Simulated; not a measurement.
WO₃ (Pm-3m) from a database structure, relaxed with r2SCAN: space group Pm-3m (No. 221), cubic; conventional cell a = 3.796 Å, 13.68 Å³ an atom. W is surrounded by 6 O at 1.90 Å; O is surrounded by 2 W at 1.90 Å. The cell was then strained (x, y and z are the cube axes), with the atoms relaxed again; stress is positive in compression. No spin polarisation and no zero-point or thermal motion.

- Uniaxial +0.97 % along x, other directions held: r2SCAN's stress changes by -6.16 GPa along the strain and -0.47 GPa across it.
- Isotropic -2.06 % on every length: the pressure changes by +18.36 GPa, and the HSE06 gap (R → Γ) goes from 1.678 to 1.810 eV.

**Question.** Estimate C₁₁, C₁₂ and the bulk modulus from the uniaxial step.

**Answer.** With compression positive, C₁₁ ≈ −Δσ∥/ε = (+6.16)/(+0.0097) = 635 GPa and C₁₂ ≈ (+0.47)/(+0.0097) = 48 GPa; B = (C₁₁ + 2C₁₂)/3 = 244 GPa. A one-sided step carries third-order terms: it reads low by some per cent.

**Question.** What bulk modulus does the isotropic step give?

**Answer.** Δ ln V = 3 ln(0.9794) = -0.0624, so B ≈ −ΔP/Δ ln V = 294 GPa, against 244 GPa from C₁₁ and C₁₂; one-sided steps of finite size carry third-order terms.

**Question.** Give the volume deformation potential of that gap and its pressure coefficient.

**Answer.** a_V = ΔE_g/Δ ln V = (+0.132)/(-0.0624) = -2.11 eV; dE_g/dP = −a_V/B = +7 meV/GPa, with HSE06's gap and r2SCAN's modulus.

No spin-orbit coupling is included; it can move band edges with weight on the heavy atoms by tenths of an eV.

The meshes of the hybrids are coarse, so their gaps aren't converged to the digits shown.

Wall-clock times with 4 atoms in the input: r2SCAN single point (3 runs), 1.5 to 4.1 s each; HSE06 single point (2 runs), 13 to 17 s each. They ran on 4 threads of Arm Neoverse N1 or Intel Xeon Platinum 8259CL (Skylake/Cascade Lake). Launch command of the longest: `dft run input.yaml --threads 4 --pin off --max-ram 4608MiB --backend cpu --events-out ev --progress --plain --runs-dir out`. This isn't a like-for-like benchmark. The hosts were shared with other jobs. The program was a development build.
